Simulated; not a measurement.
# TaAs2

The computed numbers are results of PBE, scalar-relativistic (no spin polarisation) in a plane-wave PAW code at 420 eV, 10×10×4 k-mesh, Gaussian smearing of 0.05 eV. The datasets are the program's generated set soft_2.

```
As Ta
1.0
     4.71825   -1.70961    0.00685
     4.71825    1.70961    0.00685
    -3.89321    0.00000    6.80219
As Ta
4 2
Cartesian
  -0.7291 0.0000 3.5908
  6.2724 0.0000 3.2251
  2.1352 0.0000 6.0802
  3.4081 0.0000 0.7357
  4.8235 0.0000 5.4845
  0.7198 0.0000 1.3314
```

The chain of runs began from a structure of the Materials Project database, expanded in volume; all values here are this work's own. Such entries can be computed or ordered models and not known phases.

The cell above was scaled in volume, and shape and atoms were relaxed at each volume within its symmetry. Energies are counted from the cell above.

The cell is relaxed to zero pressure at this level.

```json
{"V (Å³/atom)": "17.30", "ΔE (meV/atom)": "25.2", "P (GPa)": "8.4"}
{"V (Å³/atom)": "17.57", "ΔE (meV/atom)": "13.0", "P (GPa)": "5.9"}
{"V (Å³/atom)": "17.94", "ΔE (meV/atom)": "3.1", "P (GPa)": "2.8"}
{"V (Å³/atom)": "18.30", "ΔE (meV/atom)": "0.0", "P (GPa)": "0.0"}
{"V (Å³/atom)": "18.67", "ΔE (meV/atom)": "2.9", "P (GPa)": "-2.5"}
{"V (Å³/atom)": "19.04", "ΔE (meV/atom)": "11.2", "P (GPa)": "-4.7"}
{"V (Å³/atom)": "19.59", "ΔE (meV/atom)": "32.5", "P (GPa)": "-7.6"}
{"V (Å³/atom)": "20.14", "ΔE (meV/atom)": "63.0", "P (GPa)": "-10.1"}
```

**Question.** What do the points give for the equilibrium volume, the bulk modulus and its pressure derivative (third-order Birch–Murnaghan)?

**Answer.** V0 = 18.31 Å³/atom, B0 = 132 GPa, B0′ = 4.5.

B0·V0 = 131.5 GPa × 18.31 Å³ = 15.03 eV/atom sets the scale: near the minimum ΔE ≈ ½ B0 V0 x², with x = V/V0 − 1, and a pressure of 1.3 GPa squeezes the volume by about 1 %. At the ends of the curve: x = −5.5 % predicts 22.8 meV/atom and the run gives 25.2; x = +10.0 % predicts 75.1 meV/atom and the run gives 63.0. Compression costs more and expansion less than the parabola says, since the crystal stiffens as it shrinks; B0′ measures that.

For elements this heavy, spin–orbit coupling would shift levels and gaps; it isn't included here. The run is a metal.

Wall time of the runs with 6 atoms in the input, where recorded: PBE fixed-volume relaxation (7 runs), 31 to 53 s each; PBE single point, 54 s. They ran on 4 threads of Arm Neoverse V2. Launch command: `dft run input.yaml --threads 4 --pin off --max-ram 7168MiB --backend cpu --events-out ev --progress --plain --runs-dir out`. This isn't a like-for-like benchmark. The hosts were shared, and the program was a development build.
